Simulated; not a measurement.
## Turned bonded groups in H5PbCN2Cl3

All numbers below come from an electronic-structure code, DFT PBE+D3(BJ), scalar-relativistic, plane waves, PAW.

Settings: cutoff 420 eV, Γ-centred mesh 4×4×4 on the computed 12-atom cell, Gaussian smearing of 0.02 eV; no spin polarisation for the host; each changed cell takes a mesh and smearing chosen by its own gap and starts from the host's moments or customary ones, or runs without spin. Cells and atoms are relaxed to the nearest stationary point that keeps the symmetry of their start (forces under 0.02 to 0.04 eV/Å, stress under 0.1 to 0.2 GPa); energies are at zero smearing, without zero-point or thermal terms.

First relaxed cell:

```xyz
12
Lattice="5.8280 0.0000 0.0000 0.0000 5.9312 0.0000 0.0000 0.0000 5.6568" Properties=species:S:1:pos:R:3 pbc="T T T"
H     2.9140    4.2703    1.4115
H     2.9140    1.6610    1.4115
H     2.9140    2.9656    4.1033
H     2.9140    0.9893    3.0308
H     2.9140    4.9419    3.0308
Pb    0.0000    0.0000    5.3661
C     2.9140    2.9656    3.0137
N     2.9140    1.8013    2.4213
N     2.9140    4.1299    2.4213
Cl    0.0000    2.9656    5.4356
Cl    0.0000    0.0000    2.5624
Cl    2.9140    0.0000    5.2107
```

After turning one bonded group (molecular ion or hydroxyl) at random and relaxing again (A):

```
H Pb C N Cl
1.0
     5.77417   -0.22547   -0.26245
    -0.22946    5.77267    0.27695
    -0.25474    0.26413    5.70286
H Pb C N Cl
5 1 1 2 3
Direct
  0.74668 0.55789 0.30666
  0.56246 0.74667 0.60229
  0.30567 0.30831 0.45684
  0.31080 0.59991 0.71144
  0.59598 0.30781 0.20041
  0.00324 0.00397 0.95594
  0.44584 0.44654 0.45602
  0.43929 0.61039 0.59795
  0.60868 0.43684 0.31301
  0.03241 0.50006 0.96177
  0.95014 0.95008 0.45556
  0.49881 0.03152 0.95059
```

Question: Give the energy and gap of these cells against the first.

Answer:
```csv
cell,ΔE (meV/atom),space group,gap on mesh (eV)
first,0.0,Pmm2,2.16
A,-26.1,C2,2.44
```

Spin-orbit coupling is left out.

Cost: 3 runs of about 19 core-minutes in all, on Intel Xeon Platinum 8488C (Sapphire Rapids) (shared hosts).